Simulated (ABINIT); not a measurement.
# YSb (Fm-3m) in ABINIT: a series of runs

Runs on YSb. Level: PBEsol. Tasks: optical spectrum, positron lifetime.

Everything below comes from runs of ABINIT 10.8.3 (patched build). Logs are shortened: lines on timing, memory, paths and dates and some standing lists are left out, and cuts for length are marked. The log counts tension as positive stress, the text compression.

## Step 1: The crystal as given

Symmetry: Fm-3m, No. 225, cubic system. The conventional cell has a = 6.190 Å, b = 6.190 Å, c = 6.190 Å, α = 90.00°, β = 90.00°, γ = 90.00°. Sb (site symmetry m-3m) is surrounded by 6 Y at 3.10 Å. Y (site symmetry m-3m) is surrounded by 6 Sb at 3.10 Å.

## Step 2: Optical spectrum, PBEsol

run.abi

```
# Datasets
ndtset 3

# Pseudopotentials
pp_dirpath "./"
pseudos "Sb.upf, Y.upf"

# Structure
acell 3*1.0
rprim
     0.0000000000     5.8487023557     5.8487023557
     5.8487023557     0.0000000000     5.8487023557
     5.8487023557     5.8487023557     0.0000000000
ntypat 2
znucl 51 39
natom 2
typat 1 2
xred
            0.0            0.0            0.0
            1/2            1/2            1/2

# Plane-wave basis
ecut 979.609905 eV

# k points
ngkpt 6 6 6
nshiftk 4
shiftk
     0.5000000000     0.5000000000     0.5000000000
     0.5000000000     0.0000000000     0.0000000000
     0.0000000000     0.5000000000     0.0000000000
     0.0000000000     0.0000000000     0.5000000000
istwfk *1

# Exchange and correlation
ixc -116133

# Bands and occupations
occopt 3
tsmear 0.05 eV

# SCF cycle
nstep 80

# Output
iomode 3
prteig 0
prtebands 0

# Dataset 1: ground state
nband1 17
tolvrs1 1.0e-12
prtden1 1
prtwf1 0
kptopt1 1

# Dataset 2: empty bands at fixed density
iscf2 -3
getden2 1
nband2 25
nbdbuf2 4
tolwfr2 1.0e-12
nstep2 120
prtden2 0
kptopt2 1

# Dataset 3: wave functions and velocity matrix elements in the full zone
optdriver3 8
wfk_task3 "wfk_optics_fullbz"
getwfk3 2
nband3 21
kptopt3 1
prtevk3 1
inclvkb3 2
```

optic.abi

```
&FILES
 ddkfile_1 = 'runo_DS3_1_EVK.nc',
 ddkfile_2 = 'runo_DS3_2_EVK.nc',
 ddkfile_3 = 'runo_DS3_3_EVK.nc',
 wfkfile = 'runo_DS3_WFK.nc'
/
&PARAMETERS
 broadening = 0.005512,
 domega = 0.002,
 maxomega = 0.8,
 scissor = 0.000000,
 tolerance = 0.002
/
&COMPUTATIONS
 num_lin_comp = 1,
 lin_comp = 11,
 num_nonlin_comp = 0
/
```

Potentials or basis: PseudoDojo NC SR PBEsol v0.4.1 standard.

Command:

```
abinit run.abi > log 2>&1
optic optic.abi > optic.log 2>&1
```

run.abo:

```text
.Version 10.8.3 of ABINIT
 DATASET    1 : space group Fm -3 m (#225); Bravais cF (face-center cubic)
================================================================================
 Values of the parameters that define the memory need for DATASET  1.
     intxc =       0    ionmov =       0      iscf =       7    lmnmax =       6
     lnmax =       6     mgfft =      48  mpssoang =       3    mqgrid =    3001
     natom =       2  nloc_mem =       1    nspden =       1   nspinor =       1
    nsppol =       1      nsym =      48    n1xccc =    2501    ntypat =       2
    occopt =       3   xclevel =       2
       mpw =        4152          nfft =      110592          nkpt =          28
================================================================================
================================================================================
[... 13 lines left out ...]
 DATASET    3 : space group Fm -3 m (#225); Bravais cF (face-center cubic)
================================================================================
 Values of the parameters that define the memory need for DATASET  3.
     intxc =       0    ionmov =       0      iscf =       7    lmnmax =       6
     lnmax =       6     mgfft =      48  mpssoang =       3    mqgrid =    3001
     natom =       2  nloc_mem =       1    nspden =       1   nspinor =       1
    nsppol =       1      nsym =      48    n1xccc =    2501    ntypat =       2
    occopt =       3   xclevel =       2
       mpw =        4152          nfft =      110592          nkpt =          28
================================================================================
================================================================================

--------------------------------------------------------------------------------
------------- Echo of variables that govern the present computation ------------
--------------------------------------------------------------------------------
 -outvars: echo values of preprocessed input variables --------
            acell      1.0000000000E+00  1.0000000000E+00  1.0000000000E+00 Bohr
              amu      1.21753000E+02  8.89058500E+01
             ecut      3.60000000E+01 Hartree
           getden1          0
           getden2          1
           getden3          0
           getwfk1          0
           getwfk2          0
           getwfk3          2
             iscf1          7
             iscf2         -3
             iscf3          7
              ixc     -116133
           jdtset        1    2    3
         kptrlatt        6   -6    6     -6    6    6     -6   -6    6
          kptrlen      7.01844283E+01
            natom           2
            nband1         17
            nband2         25
            nband3         21
           nbdbuf1          0
           nbdbuf2          4
           nbdbuf3          0
           ndtset           3
            ngfft          48      48      48
             nkpt          28
            nstep1         80
            nstep2        120
            nstep3         80
             nsym          48
           ntypat           2
           occopt           3
        optdriver1          0
        optdriver2          0
        optdriver3          8
           prtden1          1
           prtden2          0
           prtden3          1
        prtebands           0
           prteig           0
           prtevk1          0
           prtevk2          0
           prtevk3          1
            prtwf1          0
            prtwf2          1
            prtwf3          1
            rprim      0.0000000000E+00  5.8487023557E+00  5.8487023557E+00
                       5.8487023557E+00  0.0000000000E+00  5.8487023557E+00
                       5.8487023557E+00  5.8487023557E+00  0.0000000000E+00
           shiftk      5.00000000E-01  5.00000000E-01  5.00000000E-01
          spgroup         225
           tolvrs1     1.00000000E-12
           tolvrs2     0.00000000E+00
           tolvrs3     0.00000000E+00
           tolwfr1     0.00000000E+00
           tolwfr2     1.00000000E-12
           tolwfr3     0.00000000E+00
           tsmear      1.83746611E-03 Hartree
            typat      1  2
         wfk_task1          0
         wfk_task2          0
         wfk_task3          7
           xangst      0.0000000000E+00  0.0000000000E+00  0.0000000000E+00
                       3.0949999979E+00  3.0949999979E+00  3.0949999979E+00
            xcart      0.0000000000E+00  0.0000000000E+00  0.0000000000E+00
                       5.8487023557E+00  5.8487023557E+00  5.8487023557E+00
             xred      0.0000000000E+00  0.0000000000E+00  0.0000000000E+00
[... 199 lines left out ...]
--- !BeginCycle
iteration_state: {dtset: 2, }
solver: {iscf: -3, nstep: 120, nline: 4, wfoptalg: 0, }
tolerances: {tolwfr: 1.00E-12, }
...

     iter   Etot(hartree)      deltaE(h)  residm     vres2
 Non-SCF case, kpt    1 ( -0.08333 -0.16667  0.00000), residuals and eigenvalues=
  3.90E-13  4.63E-13  6.82E-13  1.48E-13  5.55E-13  7.27E-13  9.74E-13  2.52E-13
  7.83E-13  2.69E-13  8.66E-13  3.51E-13  3.35E-13  7.75E-13  8.60E-13  7.65E-13
  6.87E-13  9.04E-13  8.08E-13  6.83E-13  8.22E-13  6.41E-11  9.51E-11  4.29E-06
  6.03E-05
 -1.3093E+00 -7.6611E-01 -7.6602E-01 -7.6480E-01 -7.6476E-01 -7.6476E-01
 -5.7434E-01 -5.7379E-01 -5.7363E-01 -9.0018E-02  2.1937E-01  2.5045E-01
  2.5538E-01  3.0046E-01  3.2589E-01  3.3554E-01  3.5827E-01  3.7861E-01
  4.6675E-01  5.3025E-01  5.9911E-01  6.2150E-01  6.3516E-01  6.9240E-01
  7.4618E-01
 prteigrs : prtvol=0 or 1, do not print more k-points.

--- !ResultsGS
iteration_state: {dtset: 2, }
comment   : Summary of ground state results
lattice_vectors:
- [  0.0000000,   5.8487024,   5.8487024, ]
- [  5.8487024,   0.0000000,   5.8487024, ]
- [  5.8487024,   5.8487024,   0.0000000, ]
lattice_lengths: [   8.27131,    8.27131,    8.27131, ]
lattice_angles: [ 60.000,  60.000,  60.000, ] # degrees, (23, 13, 12)
lattice_volume:   4.0013686E+02
convergence: {deltae:  0.000E+00, res2:  0.000E+00, residm:  9.923E-13, diffor:  0.000E+00, }
etotal    :  -1.31652492E+02
entropy   :   0.00000000E+00
fermie    :   2.63984405E-01
cartesian_stress_tensor: null
pressure_GPa: null
xred      :
- [  0.0000E+00,   0.0000E+00,   0.0000E+00, Sb]
- [  5.0000E-01,   5.0000E-01,   5.0000E-01,  Y]
cartesian_forces: null
force_length_stats: {min: null, max: null, mean: null, }
...

 Integrated electronic density in atomic spheres:
 ------------------------------------------------
 Atom  Sphere_radius  Integrated_density
    1        2.00000         11.25737519
    2        2.00000          7.45682040
================================================================================

 ----iterations are completed or convergence reached----

 Mean square residual over all n,k,spin=   55.965E-14; max=  99.234E-14
 reduced coordinates (array xred) for    2 atoms
       0.000000000000      0.000000000000      0.000000000000
       0.500000000000      0.500000000000      0.500000000000

 cartesian coordinates (angstrom) at end:
    1      0.00000000000000     0.00000000000000     0.00000000000000
    2      3.09499999789145     3.09499999789145     3.09499999789145
 length scales=  1.000000000000  1.000000000000  1.000000000000 bohr
              =  0.529177210544  0.529177210544  0.529177210544 angstroms
 Eigenvalues (hartree) for nkpt=  28  k points:
 kpt#   1, nband= 25, wtk=  0.02778, kpt= -0.0833 -0.1667  0.0000 (reduced coord)
  -1.30933   -0.76611   -0.76602   -0.76480   -0.76476   -0.76476   -0.57434   -0.57379
  -0.57363   -0.09002    0.21937    0.25045    0.25538    0.30046    0.32589    0.33554
   0.35827    0.37861    0.46675    0.53025    0.59911    0.62150    0.63516    0.69240
   0.74618
      occupation numbers for kpt#   1
   2.00000    2.00000    2.00000    2.00000    2.00000    2.00000    2.00000    2.00000
   2.00000    2.00000    2.00000    1.99873    1.98163    0.00000    0.00000    0.00000
   0.00000    0.00000    0.00000    0.00000    0.00000    0.00000    0.00000    0.00000
   0.00000
 prteigrs : prtvol=0 or 1, do not print more k-points.

--- !EnergyTerms
iteration_state     : {dtset: 2, }
comment             : Components of total free energy in Hartree
kinetic             :  6.45525624348634E+01
hartree             :  2.91360213187967E+01
xc                  : -3.04387314879081E+01
Ewald energy        : -8.31797384827823E+01
psp_core            :  2.91778221916741E+00
local_psp           : -9.97990825947276E+01
non_local_psp       : -1.48411717575398E+01
internal            : -1.31652358350130E+02
'-kT*entropy'       : -1.33010407728033E-04
total_energy        : -1.31652491360538E+02
...

--- !EnergyTermsDC
iteration_state     : {dtset: 2, }
comment             : '"Double-counting" decomposition of free energy'
band_energy         : -1.27049750762652E+01
Ewald energy        : -8.31797384827823E+01
psp_core            :  2.91778221916741E+00
xc_dc               : -3.86854277739908E+01
internal            : -1.31652359113871E+02
'-kT*entropy'       : -1.33010407728033E-04
total_energy_dc     : -1.31652492124279E+02
...

================================================================================
== DATASET  3 ==================================================================

--- !DatasetInfo
iteration_state: {dtset: 3, }
dimensions: {natom: 2, nkpt: 28, mband: 21, nsppol: 1, nspinor: 1, nspden: 1, mpw: 4152, }
cutoff_energies: {ecut:  36.0, pawecutdg:  -1.0, }
electrons: {nelect:   2.60000000E+01, charge:   0.00000000E+00, occopt:   3.00000000E+00, tsmear:   1.83746611E-03, }
meta: {optdriver: 8, wfk_task: 7, }
...

 mkfilename : getwfk/=0, take file _WFK from output of DATASET   2.

--------------------------------------------------------------------------------

 Computation of velocity matrix elements (DDK)

 Parameters extracted from the Abinit header:
    ecut:     36.0
    nkpt:    864
    mband:   25
    nsppol:  1
    nspinor: 1
    useylm:  0
    inclvkb: 2
    bmin: 1, bmax: 25
    Computing diagonal and off-diagonal matrix elements
    Between band index bmin: 1, bmax: 25

== END DATASET(S) ==============================================================
================================================================================

 -outvars: echo values of variables after computation  --------
            acell      1.0000000000E+00  1.0000000000E+00  1.0000000000E+00 Bohr
           etotal1    -1.3165249212E+02
           etotal2    -1.3165249212E+02
           etotal3     0.0000000000E+00
            fcart1    -0.0000000000E+00 -0.0000000000E+00 -0.0000000000E+00
                      -0.0000000000E+00 -0.0000000000E+00 -0.0000000000E+00
            fcart3     0.0000000000E+00  0.0000000000E+00  0.0000000000E+00
                       0.0000000000E+00  0.0000000000E+00  0.0000000000E+00
            rprim      0.0000000000E+00  5.8487023557E+00  5.8487023557E+00
                       5.8487023557E+00  0.0000000000E+00  5.8487023557E+00
                       5.8487023557E+00  5.8487023557E+00  0.0000000000E+00
           strten1     9.8531318766E-05  9.8531318766E-05  9.8531318766E-05
                       0.0000000000E+00  0.0000000000E+00  0.0000000000E+00
           strten3     0.0000000000E+00  0.0000000000E+00  0.0000000000E+00
                       0.0000000000E+00  0.0000000000E+00  0.0000000000E+00
           xangst      0.0000000000E+00  0.0000000000E+00  0.0000000000E+00
                       3.0949999979E+00  3.0949999979E+00  3.0949999979E+00
             xred      0.0000000000E+00  0.0000000000E+00  0.0000000000E+00
                       5.0000000000E-01  5.0000000000E-01  5.0000000000E-01
 Calculation completed.
```

Wall time 3.4 min (1 thread of Arm Neoverse V2, shared host); peak memory 1.5 GiB.

What came out:

```
Free energy : -3582.4468 eV
Pressure    : -2.9 GPa
```

Dielectric function (mean over the directions given):
| energy (eV) | real part | imaginary part |
| --- | --- | --- |
| 0.33 | 23.73 | 11.84 |
| 0.98 | 18.33 | 22.86 |
| 1.63 | 8.07 | 5.09 |
| 2.29 | 10.48 | 18.15 |
| 2.94 | 2.75 | 9.42 |
| 3.70 | 1.48 | 13.94 |
| 4.35 | -0.90 | 11.71 |
| 5.01 | -3.16 | 7.42 |
| 5.66 | -1.25 | 6.33 |
| 6.31 | -2.02 | 7.67 |
| 7.08 | -4.24 | 2.74 |
| 7.73 | -2.98 | 2.97 |
| 8.38 | -1.88 | 1.11 |
| 9.03 | -1.13 | 1.34 |
| 9.69 | -1.01 | 1.34 |
| 10.45 | -0.80 | 1.33 |
| 11.10 | -0.58 | 1.23 |
| 11.76 | -0.73 | 0.84 |
| 12.41 | -0.52 | 0.78 |
| 13.06 | -0.42 | 0.47 |
| 13.82 | -0.21 | 0.29 |
| 14.48 | -0.05 | 0.20 |
| 15.13 | 0.12 | 0.15 |
| 15.78 | 0.23 | 0.11 |
| 16.44 | 0.38 | 0.09 |
| 17.20 | 0.46 | 0.04 |
| 17.85 | 0.58 | 0.03 |
| 18.50 | 0.68 | 0.02 |
| 19.16 | 0.77 | 0.02 |
| 19.92 | 0.87 | 0.02 |

Caveat: the intraband (Drude) term is left out; spectra need much finer meshes, so this one isn't converged; independent-particle spectra lack excitons.

(Continued in part 2 of 2.)
